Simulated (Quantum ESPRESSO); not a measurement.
Here is a Quantum ESPRESSO 7.5 calculation.

The input run.py:

```python
import numpy as np
from ase.calculators.espresso import Espresso, EspressoProfile
from ase.io import read

atoms = read('POSCAR')

input_data = {
    'control': {'calculation': 'scf', 'prefix': 'pwscf', 'outdir': './tmp', 'tprnfor': True, 'tstress': True, 'disk_io': 'nowf'},
    'system': {'ecutwfc': 56.0, 'ecutrho': 448.0, 'nbnd': 22, 'occupations': 'smearing', 'smearing': 'fd', 'degauss': 0.00367493},
    'electrons': {'conv_thr': 4e-10, 'electron_maxstep': 120, 'mixing_beta': 0.5},
}
pseudopotentials = {'Ag': 'ag_pbesol_v1.4.uspp.F.UPF', 'La': 'la_pbesol_v1.uspp.F.UPF'}
profile = EspressoProfile(command='mpirun -n 2 pw.x -nk 2', pseudo_dir='pseudo')
dft = Espresso(profile=profile, input_data=input_data, pseudopotentials=pseudopotentials, kpts=(7, 7, 7), koffset=(0, 0, 0))
atoms.calc = dft

print(f'energy {atoms.get_potential_energy():.8f} eV')
print('forces (eV/A)')
print(np.round(atoms.get_forces(), 6))
print('stress (eV/A^3, Voigt)')
print(np.round(atoms.get_stress(), 8))
print(f'Fermi level {dft.get_fermi_level():.4f} eV')
```

POSCAR

```
LaAg
1.0
    3.7600000000      0.0000000000      0.0000000000
    0.0000000000      3.7600000000      0.0000000000
    0.0000000000      0.0000000000      3.7600000000
La Ag
1 1
Direct
    0.5000000000      0.5000000000      0.5000000000
    0.0000000000      0.0000000000      0.0000000000
```

Potentials or basis: GBRV 1.5 PBEsol.

Run with:

```console
$ OMP_NUM_THREADS=1 python run.py
```

(1) Estimate the band gap on the k mesh.

(2) Predict the pressure.

## Answers

(1) none (metal or under the smearing width).

(2) -0.5 GPa.

Cost: the PBEsol single point behind this (2 atoms in its input) took 33 s of wall time on 2 MPI ranks of Arm Neoverse V2. The host was shared with other jobs.
